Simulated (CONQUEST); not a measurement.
MnBr2 under changes of volume

One of the cells (26.075 Å³/atom); the others are scaled copies at fixed shape and fractional positions:

```
Br Mn
1.0
     3.82000    0.00000    0.00000
     0.00000    6.19000    0.00000
     0.00000    0.00000    6.61643
Br Mn
4 2
Direct
  0.00000 0.75000 0.33333
  0.50000 0.75000 0.83333
  0.00000 0.25000 0.66667
  0.50000 0.25000 0.16667
  0.00000 0.00000 0.00000
  0.50000 0.00000 0.50000
```

- Program: CONQUEST 1.3
- Functional: PBE
- Potentials or basis: PseudoDojo NC PBE, DZP, grid of 40 × 72 × 72 points
- k mesh: 7 × 5 × 4
- Occupations: fermi-dirac, width 0.05 eV
- Spin: collinear spin, ferromagnetic start
- Starting moments: [0.0, 0.0, 0.0, 0.0, 4.0, 4.0] μB

| volume (Å³/atom) | energy over the lowest point (meV/atom) | pressure (GPa) | gap on the mesh (eV) | largest force (eV/Å) |
| --- | --- | --- | --- | --- |
| 24.511 | 37.70 | 5.1 | 1.27 | 0.360 |
| 25.032 | 23.04 | 3.9 | 1.36 | 0.215 |
| 25.554 | 12.31 | 2.7 | 1.44 | 0.088 |
| 26.075 | ? | ? | ? | ? |
| 26.597 | 1.23 | 0.8 | 1.58 | 0.141 |
| 27.118 | 0.00 | 0.0 | 1.65 | 0.234 |
| 27.640 | 1.49 | -0.8 | 1.71 | 0.332 |

Task: What does the run at 26.075 Å³/atom give?

Result: Energy over the lowest point 5.14 meV/atom; pressure 1.7 GPa; gap on the mesh 1.51 eV; largest force 0.029 eV/Å.

Worked out: A Birch-Murnaghan fit of order 3 (a polynomial in V^(-2/3)) to the other rows has its minimum at 27.08 Å³/atom with B0 = V·E''(V) = 41 GPa and B' = 4.7 at fixed shape and positions, which overstates the stiffness. It gives 5.17 meV/atom at 26.075 Å³/atom, against the run's 5.14, and -dE/dV = 1.7 GPa, against 1.7. A straight line through the other rows of the gap, of slope 3.64 eV per unit of ln V, gives 1.51 eV, against the run's 1.51.

Energies are extrapolated to zero smearing.

Caveats: moments can come out somewhat high in this basis; an odd mesh through Γ misses points on the zone boundary, where band edges often lie; the cell's inner coordinates are idealised or old, which leaves forces on the atoms; this functional lacks dispersion, which binds the layers, so the pressure and a relaxed spacing across them are unreliable; the basis of atomic orbitals isn't converged, which shifts pressures, moduli and gaps. Spin-orbit coupling on Br is left out.

Cost: 7 timed runs behind this (PBE equation of state) took 70 to 82 s of wall time each (median 79 s), on one thread of Intel Xeon 6975P-C (Granite Rapids). Launch command: `OMP_NUM_THREADS=1 Conquest`. The hosts were shared with other jobs.
